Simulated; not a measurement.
# NaCNO: squeezing one contact

An exercise on one series of results from a longer session: the logs are not shown, and one member is left open.

Program: an electronic-structure code. Level of theory: DFT LDA, with the methods named in each step. These are calculated values, not measurements.

### The structure to begin with

The structure is trigonal, space group R3m (No. 160). Conventional cell: a = 3.673 Å, b = 3.673 Å, c = 15.195 Å, α = 90.00°, β = 90.00°, γ = 120.00°. Na (site symmetry 3m) has 3 N at 2.47 Å and 3 O at 2.52 Å as nearest neighbours. C (site symmetry 3m) has 1 N at 1.19 Å and 1 O at 1.23 Å as nearest neighbours. Around N (site symmetry 3m) lie 1 C at 1.19 Å. Around O (site symmetry 3m) lie 1 C at 1.23 Å.

Structure file:

```cif
data_structure
_symmetry_space_group_name_H-M 'P 1'
_symmetry_Int_Tables_number 1
_cell_length_a 5.4908
_cell_length_b 5.4908
_cell_length_c 5.4908
_cell_angle_alpha 39.076
_cell_angle_beta 39.076
_cell_angle_gamma 39.076
_cell_volume 59.16
loop_
_atom_site_label
_atom_site_type_symbol
_atom_site_fract_x
_atom_site_fract_y
_atom_site_fract_z
_atom_site_occupancy
Na1 Na 0.50524 0.50524 0.50524 1
C1 C 0.00078 0.00078 0.00078 1
N1 N 0.92220 0.92220 0.92220 1
O1 O 0.08178 0.08178 0.08178 1
```

Atoms are numbered in the order of the input: Na1, C2, N3, O4.

Set-up of the first run:

input.yaml

```yaml
crystal:
  lattice:
    - [1.8362941924, 1.0601849463, 5.064873833]
    - [-1.8362941924, 1.0601849463, 5.064873833]
    - [0.0, -2.1203698926, 5.064873833]
  atoms:
    - { symbol: Na, position: [0.50524, 0.50524, 0.50524] }
    - { symbol: C, position: [0.000782, 0.000782, 0.000782] }
    - { symbol: "N", position: [0.922202, 0.922202, 0.922202] }
    - { symbol: O, position: [0.081775, 0.081775, 0.081775] }
kpoints:
  mp_grid: { grid: [6, 6, 6] }
scf:
  occupations: { method: fermi_dirac, width: 0.03 }
hamiltonian:
  xc: lda
  pseudopotentials: { kind: all_electron, lapw: { basis_error: 0.001 } }
output:
  forces: true
  stress: true
  eigenvalues: true
  populations: true
```

The run is started by

```
dft run input.yaml --threads 1 --pin off --max-ram 3072MiB --backend cpu --events-out ev --progress --plain --runs-dir out
```

Steps of the session up to this table: The bond as given, LAPW; Shortest bond scaled by 1, crystal datasets; Shortest bond scaled by 0.95, LAPW; Shortest bond scaled by 0.9, LAPW; Shortest bond scaled by 0.85, LAPW.

One table of the session follows, with a row left open; its other results are not shown here.

| method | length (Å) | F from the given length (eV/cell) | force along the bond (eV/Å) | pressure (GPa) | gap on the k mesh (eV) | largest force (eV/Å) |
| --- | --- | --- | --- | --- | --- | --- |
| LAPW | 1.015 | ? | ? | ? | ? | ? |
| LAPW | 1.075 | 0.893 | 17.060 | 7.18 | 4.51 | 18.859 |
| LAPW | 1.134 | 0.191 | 7.009 | -0.17 | 4.37 | 8.216 |
| LAPW | 1.194 | 0.000 | -0.209 | -4.97 | 4.12 | 0.944 |
| PAW | 0.836 | 14.070 | 115.508 | 73.85 | 4.10 | 118.534 |
| PAW | 1.015 | 2.273 | 30.560 | 17.09 | 4.52 | 32.814 |
| PAW | 1.075 | 0.882 | 16.805 | 6.91 | 4.51 | 18.610 |
| PAW | 1.134 | 0.189 | 6.935 | -0.29 | 4.37 | 8.151 |
| PAW | 1.194 | 0.000 | -0.208 | -5.03 | 4.12 | 0.976 |
| PAW (source dft) | 0.836 | – | 117.932 | 75.63 | 4.15 | 120.948 |
| crystal datasets | 1.194 | – | -0.209 | -4.97 | 4.12 | 0.944 |

Estimate the missing values for LAPW, 1.015.

**Answer.** F from the given length (eV/cell): 2.308; force along the bond (eV/Å): 31.138; pressure (GPa): 17.64; gap on the k mesh (eV): 4.52; largest force (eV/Å): 33.388.

Caveats from the session: Rows by PAW come from runs of the same series that aren't printed here. Warnings in the runs' records: crystal datasets made.

Run times: 11 timed runs behind this (inputs of 4 atoms) needed 2.6 to 64 s of wall time each (median 6.4 s), on one thread of Intel Xeon 6975P-C (Granite Rapids). The hosts were shared, so the times are rough. The program was a development build.
